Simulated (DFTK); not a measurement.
# SiC (Moissanite 3C) (F-43m) in DFTK: further runs

Aim: see how the results for SiC (Moissanite 3C) move with the level of theory and the settings. Levels: RPBE, BLYP, AM05, WC. Tasks: single point.

Program: DFTK 0.8.2. These are calculated values, not measurements. Logs are shortened: lines on timing, memory, paths and dates and some standing lists are left out, and cuts for length are marked.

**Experimental background.**

From “Insight into the structural, elastic and electronic properties of a new orthorhombic 6O-SiC polytype”, 2020, pmc:7200658, for a bulk crystal of SiC: band gap 2.4 eV (indirect).

How close the calculation comes is told below.

### 1 The structure

The structure is cubic, space group F-43m (No. 216). The conventional cell has a = 4.358 Å, b = 4.358 Å, c = 4.358 Å, α = 90.00°, β = 90.00°, γ = 90.00°. Si (site symmetry -43m) is surrounded by 4 C at 1.89 Å. Around C (site symmetry -43m) lie 4 Si at 1.89 Å.

### 2 Single point, RPBE

Input file run.jl:

```julia
using DFTK
using PseudoPotentialData
using Unitful, UnitfulAtomic
using LinearAlgebra, Printf
include("save.jl")
disable_threading()

# lattice vectors are the columns
lattice = austrip(1u"Å") * [           0.0          2.179          2.179;
                    2.179            0.0          2.179;
                    2.179          2.179            0.0]
symbols   = [:Si, :C]
positions = [[0.0, 0.0, 0.0],
             [0.75, 0.75, 0.75]]
pseudopotentials = Dict(:C => "C.upf", :Si => "Si.upf")
elements = Dict(s => ElementPsp(s, pseudopotentials; rcut=10.0) for s in unique(symbols))
atoms    = [elements[s] for s in symbols]

build_model(lattice, positions; symmetries=true) =
    model_DFT(lattice, atoms, positions;
              functionals=[:gga_x_rpbe, :gga_c_pbe],
              temperature=austrip(0.05u"eV"),
              smearing=Smearing.FermiDirac(),
              symmetries)
Ecut  = 45.0  # hartree
kgrid = [10, 10, 10]
tol   = 1e-6
to_GPa = ustrip(uconvert(u"GPa", 1u"hartree/bohr^3"))

model = build_model(lattice, positions)
basis = PlaneWaveBasis(model; Ecut, kgrid)
display(basis)
scfres = self_consistent_field(basis;
                               tol,
                               nbandsalg=AdaptiveBands(model; n_bands_converge=9))
display(scfres.energies)
@printf "Fermi level: %.6f eV\n" ustrip(auconvert(u"eV", something(scfres.εF, NaN)))
forces = compute_forces_cart(scfres)
println("Forces (eV/Å)")
for (s, f) in zip(symbols, forces)
    @printf "%-3s %12.6f %12.6f %12.6f\n" s ustrip.(auconvert.(u"eV/Å", f))...
end
stress = compute_stresses_cart(scfres)
println("Stress (GPa)")
display(round.(stress * to_GPa; digits=4))
println("Levels at the first k-point (eV): ", round.(ustrip.(auconvert.(u"eV", scfres.eigenvalues[1][1:scfres.n_bands_converge])); digits=4))
save_scf!(scfres; forces, stress)
```

Potentials or basis: SG15 1.2 (PBE).

Started as:

```console
$ julia --threads=1 run.jl  # save.jl only writes the numbers to a file and isn't shown; printed stress counts tension as positive; times include loading and compiling
```

Output:

```text
PlaneWaveBasis discretization:

    Ecut                 : 45.0 Ha
    fft_size             : (40, 40, 40), 64000 total points
    kgrid                : MonkhorstPack([10, 10, 10])
    num.   red. kpoints  : 1000
    num. irred. kpoints  : 73

    Discretized Model(gga_x_rpbe+gga_c_pbe, 3D):
        lattice (in Bohr)    : [0         , 4.11771   , 4.11771   ]
                               [4.11771   , 0         , 4.11771   ]
                               [4.11771   , 4.11771   , 0         ]
        unit cell volume     : 139.64 Bohr³

        atoms                : CSi
        atom potentials      : ElementPsp(:Si, "Si.upf")
                               ElementPsp(:C, "C.upf")

        num. electrons       : 8
        spin polarization    : none
        temperature          : 0.0018375 Ha
        smearing             : DFTK.Smearing.FermiDirac()

        terms                : Kinetic()
                               AtomicLocal()
                               AtomicNonlocal()
                               Ewald(nothing)
                               PspCorrection()
                               Hartree()
                               Xc(gga_x_rpbe, gga_c_pbe)
                               Entropy()
n     Energy            log10(ΔE)   log10(Δρ)   Diag   Δtime
---   ---------------   ---------   ---------   ----   ------
  1   -9.578979027465                   -0.58    4.4    5.27s
  2   -9.659450644196       -1.09       -1.22    2.6    3.40s
  3   -9.662481479046       -2.52       -1.81    2.2    3.07s
  4   -9.662556726908       -4.12       -2.53    2.1    2.79s
  5   -9.662568578627       -4.93       -3.73    2.1    2.23s
  6   -9.662568667329       -7.05       -4.20    3.5    3.64s
  7   -9.662568668259       -9.03       -5.14    2.0    2.43s
  8   -9.662568668324      -10.18       -5.85    3.3    3.72s
  9   -9.662568668325      -12.18       -6.48    2.7    2.33s
Energy breakdown (in Ha):
    Kinetic             5.9005505
    AtomicLocal         -4.1037355
    AtomicNonlocal      1.0072135
    Ewald               -10.4656109
    PspCorrection       -0.1252469
    Hartree             1.1779205
    Xc                  -3.0536598
    Entropy             -0.0000000

    total               -9.662568668325
Fermi level: 10.604694 eV
Forces (eV/Å)
Si      0.000000     0.000000     0.000000
C      -0.000000    -0.000000     0.000000
Stress (GPa)
3×3 StaticArraysCore.SMatrix{3, 3, Float64, 9} with indices SOneTo(3)×SOneTo(3):
 -3.9691   0.0      0.0
  0.0     -3.9691   0.0
  0.0      0.0     -3.9691
Levels at the first k-point (eV): [-5.4561, 9.8822, 9.8822, 9.8822, 16.1806, 17.2731, 17.2731, 17.2731, 24.3669]
```

Wall time 81 s (1 thread of AMD EPYC 9R45 (Zen 5), shared host); peak memory 1.7 GiB.

What came out:

| Item | Value |
| --- | --- |
| Free energy | -262.9319 eV |
| Pressure | 4.0 GPa |
| Band gap on the k mesh | 1.45 eV, indirect (least direct gap 4.59 eV) |

Caveat: the potentials were made for another functional, which shifts forces and pressure.

### 3 Single point, BLYP

Changes to run.jl since step 2:

```diff
@@ -20,3 +20,3 @@
     model_DFT(lattice, atoms, positions;
-              functionals=[:gga_x_rpbe, :gga_c_pbe],
+              functionals=[:gga_x_b88, :gga_c_lyp],
               temperature=austrip(0.05u"eV"),
```

Potentials or basis: SG15 1.2 (PBE).

Started as:

```console
$ julia --threads=1 run.jl  # save.jl only writes the numbers to a file and isn't shown; printed stress counts tension as positive; times include loading and compiling
```

Output:

```text
PlaneWaveBasis discretization:

    Ecut                 : 45.0 Ha
    fft_size             : (40, 40, 40), 64000 total points
    kgrid                : MonkhorstPack([10, 10, 10])
    num.   red. kpoints  : 1000
    num. irred. kpoints  : 73

    Discretized Model(gga_x_b88+gga_c_lyp, 3D):
        lattice (in Bohr)    : [0         , 4.11771   , 4.11771   ]
                               [4.11771   , 0         , 4.11771   ]
                               [4.11771   , 4.11771   , 0         ]
        unit cell volume     : 139.64 Bohr³

        atoms                : CSi
        atom potentials      : ElementPsp(:Si, "Si.upf")
                               ElementPsp(:C, "C.upf")

        num. electrons       : 8
        spin polarization    : none
        temperature          : 0.0018375 Ha
        smearing             : DFTK.Smearing.FermiDirac()

        terms                : Kinetic()
                               AtomicLocal()
                               AtomicNonlocal()
                               Ewald(nothing)
                               PspCorrection()
                               Hartree()
                               Xc(gga_x_b88, gga_c_lyp)
                               Entropy()
n     Energy            log10(ΔE)   log10(Δρ)   Diag   Δtime
---   ---------------   ---------   ---------   ----   ------
  1   -9.484153070531                   -0.54    4.5    4.45s
  2   -9.578754001305       -1.02       -1.10    2.7    3.89s
  3   -9.584584894369       -2.23       -1.69    2.8    2.97s
  4   -9.584740358173       -3.81       -2.34    2.0    2.70s
  5   -9.584769636515       -4.53       -3.49    2.1    2.16s
  6   -9.584769879027       -6.62       -3.98    3.4    3.40s
  7   -9.584769883547       -8.34       -4.88    2.4    2.89s
  8   -9.584769883748       -9.70       -5.25    3.4    3.82s
  9   -9.584769883772      -10.61       -5.87    2.0    2.20s
 10   -9.584769883774      -11.67       -6.86    2.0    2.73s
Energy breakdown (in Ha):
    Kinetic             5.9604338
    AtomicLocal         -4.1917658
    AtomicNonlocal      1.0082225
    Ewald               -10.4656109
    PspCorrection       -0.1252469
    Hartree             1.2193844
    Xc                  -2.9901871
    Entropy             -0.0000000

    total               -9.584769883774
Fermi level: 11.151148 eV
Forces (eV/Å)
Si      0.000000     0.000000    -0.000000
C      -0.000000     0.000000     0.000000
Stress (GPa)
3×3 StaticArraysCore.SMatrix{3, 3, Float64, 9} with indices SOneTo(3)×SOneTo(3):
 -6.4818   0.0      0.0
  0.0     -6.4818   0.0
 -0.0      0.0     -6.4818
Levels at the first k-point (eV): [-4.9584, 10.2736, 10.2736, 10.2736, 16.7562, 17.8099, 17.8099, 17.8099, 24.9075]
```

It took 84 s on 1 thread of AMD EPYC 9R45 (Zen 5), shared host; peak memory 1.7 GiB.

What came out:

```
Free energy            : -260.8149 eV
Pressure               : 6.5 GPa
Band gap on the k mesh : 1.76 eV, indirect (least direct gap 4.84 eV)
```

Caveat: the potentials were made for another functional, which shifts forces and pressure.

### 4 Single point, AM05

Changes to run.jl since step 3:

```diff
@@ -20,3 +20,3 @@
     model_DFT(lattice, atoms, positions;
-              functionals=[:gga_x_b88, :gga_c_lyp],
+              functionals=[:gga_x_am05, :gga_c_am05],
               temperature=austrip(0.05u"eV"),
```

Started as:

```console
$ julia --threads=1 run.jl  # save.jl only writes the numbers to a file and isn't shown; printed stress counts tension as positive; times include loading and compiling
```

Run time: 78 s. Hardware: 1 thread of AMD EPYC 9R45 (Zen 5), shared host; peak memory 1.7 GiB.

The run converged. Its results:

| Property | Result |
| --- | --- |
| Free energy | -261.8860 eV |
| Pressure | 2.7 GPa |
| Band gap on the k mesh | 1.21 eV, indirect (least direct gap 4.40 eV) |

Levels at points of the mesh, in eV from the valence-band top:
```
             k point  band 1  band 2  band 3  band 4  band 5  band 6  band 7  band 8
  (0.00, 0.00, 0.00)  -15.43    0.00    0.00    0.00    6.16    7.28    7.28    7.28
 (-0.50, 0.00, 0.00)  -11.83   -8.59   -1.04   -1.04    5.36    7.14    7.14    9.89
(-0.50, -0.50, 0.00)  -10.36   -7.82   -3.19   -3.19    1.21    4.19   13.94   13.94
```

Caveat: the potentials were made for another functional, which shifts forces and pressure.

### 5 Single point, WC

Changes to run.jl since step 4:

```diff
@@ -20,3 +20,3 @@
     model_DFT(lattice, atoms, positions;
-              functionals=[:gga_x_am05, :gga_c_am05],
+              functionals=[:gga_x_wc, :gga_c_pbe],
               temperature=austrip(0.05u"eV"),
```

Potentials or basis: SG15 1.2 (PBE).

Started as:

```console
$ julia --threads=1 run.jl  # save.jl only writes the numbers to a file and isn't shown; printed stress counts tension as positive; times include loading and compiling
```

Output:

```text
PlaneWaveBasis discretization:

    Ecut                 : 45.0 Ha
    fft_size             : (40, 40, 40), 64000 total points
    kgrid                : MonkhorstPack([10, 10, 10])
    num.   red. kpoints  : 1000
    num. irred. kpoints  : 73

    Discretized Model(gga_x_wc+gga_c_pbe, 3D):
        lattice (in Bohr)    : [0         , 4.11771   , 4.11771   ]
                               [4.11771   , 0         , 4.11771   ]
                               [4.11771   , 4.11771   , 0         ]
        unit cell volume     : 139.64 Bohr³

        atoms                : CSi
        atom potentials      : ElementPsp(:Si, "Si.upf")
                               ElementPsp(:C, "C.upf")

        num. electrons       : 8
        spin polarization    : none
        temperature          : 0.0018375 Ha
        smearing             : DFTK.Smearing.FermiDirac()

        terms                : Kinetic()
                               AtomicLocal()
                               AtomicNonlocal()
                               Ewald(nothing)
                               PspCorrection()
                               Hartree()
                               Xc(gga_x_wc, gga_c_pbe)
                               Entropy()
n     Energy            log10(ΔE)   log10(Δρ)   Diag   Δtime
---   ---------------   ---------   ---------   ----   ------
  1   -9.567318830296                   -0.59    4.4    5.13s
  2   -9.646151178006       -1.10       -1.24    2.5    3.42s
  3   -9.649028814320       -2.54       -1.85    2.2    3.00s
  4   -9.649099414104       -4.15       -2.60    2.0    2.78s
  5   -9.649107913350       -5.07       -3.73    2.1    2.98s
  6   -9.649108012921       -7.00       -4.23    3.2    3.06s
  7   -9.649108013172       -9.60       -4.87    1.8    2.74s
  8   -9.649108013366       -9.71       -5.92    2.4    3.33s
  9   -9.649108013368      -11.66       -6.83    3.4    2.78s
Energy breakdown (in Ha):
    Kinetic             5.8704493
    AtomicLocal         -4.0653544
    AtomicNonlocal      1.0127969
    Ewald               -10.4656109
    PspCorrection       -0.1252469
    Hartree             1.1564321
    Xc                  -3.0325741
    Entropy             -0.0000000

    total               -9.649108013368
Fermi level: 10.500359 eV
Forces (eV/Å)
Si      0.000000     0.000000    -0.000000
C      -0.000000    -0.000000     0.000000
Stress (GPa)
3×3 StaticArraysCore.SMatrix{3, 3, Float64, 9} with indices SOneTo(3)×SOneTo(3):
 -2.4264   0.0      0.0
  0.0     -2.4264   0.0
  0.0     -0.0     -2.4264
Levels at the first k-point (eV): [-5.5328, 9.8645, 9.8645, 9.8645, 16.0423, 17.1995, 17.1995, 17.1995, 24.3007]
```

Wall time 81 s (1 thread of AMD EPYC 9R45 (Zen 5), shared host); peak memory 1.7 GiB.

What came out:

```yaml
Free_energy: -262.5656 eV
Pressure: 2.4 GPa
Band_gap_on_the_k_mesh: 1.27 eV, indirect (least direct gap 4.44 eV)
```

Caveat: the potentials were made for another functional, which shifts forces and pressure.

### 6 The reference run

An earlier run on the cell as given: functional PBEsol; potentials or basis dojo.nc.sr.pbesol.v0_4_1.standard.upf (PBEsol); cutoff 1116 eV; k mesh 10 × 10 × 10; occupations fermi-dirac, width 0.05 eV; no spin polarisation.

* Pressure: -0.1 GPa
* Band gap on the k mesh: 1.24 eV, indirect (least direct gap 4.46 eV)

### 7 The runs side by side

```tsv
level	potentials or basis	cutoff (eV)	gap on the mesh (eV)	pressure (GPa)
RPBE	SG15 1.2 (PBE)	1225	1.45	4.0
BLYP	SG15 1.2 (PBE)	1225	1.76	6.5
AM05	SG15 1.2 (PBE)	1225	1.21	2.7
WC	SG15 1.2 (PBE)	1225	1.27	2.4
PBEsol	dojo.nc.sr.pbesol.v0_4_1.standard.upf (PBEsol)	1116	1.24	-0.1
```

Alike in all rows: task single point; no spin polarisation; cell as given; k mesh 10 × 10 × 10; smearing fermi-dirac 0.05 eV.

Caveats: the potentials were made for another functional, which shifts forces and pressure (some runs).

Absolute energies hang on the potentials; compare differences alone.

### 8 Comparison with measurements

Step 2. Against the measured gap of SiC, 2.4 eV (indirect; quoted in “Insight into the structural, elastic and electronic properties of a new orthorhombic 6O-SiC polytype”, 2020, pmc:7200658), the calculated 1.45 eV is off by -0.95 eV. The value is that of RPBE on a finite k mesh, which can miss the band edges, without temperature or zero-point motion. Semilocal functionals fall short of measured gaps as a rule.

Step 3. A measured gap of SiC is 2.4 eV (indirect; quoted in “Insight into the structural, elastic and electronic properties of a new orthorhombic 6O-SiC polytype”, 2020, pmc:7200658); the calculated 1.76 eV misses it by -0.64 eV. The value is that of BLYP on a finite k mesh, which can miss the band edges, without temperature or zero-point motion. Semilocal functionals fall short of measured gaps as a rule.

Step 4. Measured gap of SiC: 2.4 eV (indirect; quoted in “Insight into the structural, elastic and electronic properties of a new orthorhombic 6O-SiC polytype”, 2020, pmc:7200658). This calculation gives 1.21 eV (-1.19 eV). The value is that of AM05 on a finite k mesh, which can miss the band edges, without temperature or zero-point motion. Semilocal functionals fall short of measured gaps as a rule.

Step 5. A measured gap of SiC is 2.4 eV (indirect; quoted in “Insight into the structural, elastic and electronic properties of a new orthorhombic 6O-SiC polytype”, 2020, pmc:7200658); the calculated 1.27 eV misses it by -1.13 eV. The value is that of WC on a finite k mesh, which can miss the band edges, without temperature or zero-point motion. Semilocal functionals fall short of measured gaps as a rule.
